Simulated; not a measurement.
Does relaxation matter for the field gradients of HgF2 with Ag replacing Hg?

Start: a supercell of HgF2 (fluorite type, Fm-3m) built from a Materials Project structure (computed, not necessarily an observed phase), with all atoms left at the host's positions.

```cif
data_AgHg7F16
_symmetry_space_group_name_H-M 'Fm-3m'
_symmetry_Int_Tables_number 225
_cell_length_a 11.1127
_cell_length_b 11.1127
_cell_length_c 11.1127
_cell_angle_alpha 90.000
_cell_angle_beta 90.000
_cell_angle_gamma 90.000
loop_
_atom_site_label
_atom_site_type_symbol
_atom_site_symmetry_multiplicity
_atom_site_Wyckoff_symbol
_atom_site_fract_x
_atom_site_fract_y
_atom_site_fract_z
Ag Ag 4 a 0.0000 0.0000 0.0000
Hg2 Hg 24 d 0.2500 0.2500 0.0000
Hg8 Hg 4 b 0.5000 0.5000 0.5000
F9 F 32 f 0.3750 0.3750 0.3750
F12 F 32 f 0.8750 0.6250 0.6250
```

One atom of each set is listed; the run and its k-mesh use a cell of 24 atoms with edges of 7.86, 7.86, 7.86 Å.

All values are calculated (DFT, PBE, plane waves and PAW, scalar-relativistic, 420 eV cutoff, Γ-centred 3×3×3 k-points, Fermi–Dirac smearing 0.01 eV, cell charge -1), not measured.

The largest force at the start is 0.47 eV/Å. Relaxing the ions at fixed cell moves them by 0.077 Å at most (atom 16, F) and 0.047 Å rms.

```
site  moved (Å)              first shell before               first shell after  V_zz before (10²¹ V/m²)  η before
  Ag      0.000                   8 F at 2.41 Å                   8 F at 2.48 Å                     0.00         –
 Hg2      0.000                   8 F at 2.41 Å              8 F at 2.38–2.41 Å                     1.51      0.49
  F9      0.025                  4 Hg at 2.41 Å             4 Hg at 2.38–2.41 Å                     0.34      0.00
 F12      0.077  3 Hg at 2.41 Å, 1 Ag at 2.41 Å  3 Hg at 2.38 Å, 1 Ag at 2.48 Å                    -2.99      0.00
```

Question: How do the gradients change?

Answer: 

```csv
site,V_zz after,η after,change of V_zz
Ag,0.00,–,0.00
Hg2,2.27,0.25,+0.76
F9,0.38,0.00,+0.04
F12,-3.77,0.00,-0.78
```

The largest change of V_zz is on F12, from -2.99 to -3.77. In per cent, |V_zz| changes by +26 on F (all sites that start above 2). On Hg2 V_xx and V_yy change places (or their axes turn by over 50°), so the two values of η hide a larger change. Other sites without a gradient aren't listed.

The run isn't spin-polarised, and a state with spin may lie lower. The defect repeats with the cell of 24 atoms, so it feels its images: sites between two images don't show the values beside a lone defect, and zeros or small values of η there can come from the images' arrangement. A uniform background compensates the cell's charge. The defect cell has no gap above 0.1 eV on its mesh, so the values can hang on the smearing and the k-mesh. Spin–orbit coupling is left out, which by the program's warning shifts gradients at and beside heavy atoms such as Hg by some per cent, and by up to a factor of two. The cell keeps the host's lattice, where the PBE pressure is 5 GPa (in a charged cell this depends on the convention for the mean potential).
Before: The neighbours have not yet relaxed around the defect (largest force 0.47 eV/Å), so a real crystal will differ.
After: The relaxation keeps the site symmetry m-3m of the start, so the impurity can't leave its site; a distortion that would localise the partly filled state isn't explored.

Of two timed runs behind this (inputs of 24 atoms), the shorter took 26 s of wall time and the longer 47 s, on one thread of Arm Neoverse V2. Launch command: `dft run input.yaml --threads 1 --pin off --max-ram 3072MiB --backend cpu --events-out ev --progress --plain --runs-dir out`. The machines were shared, and the program was a development build.
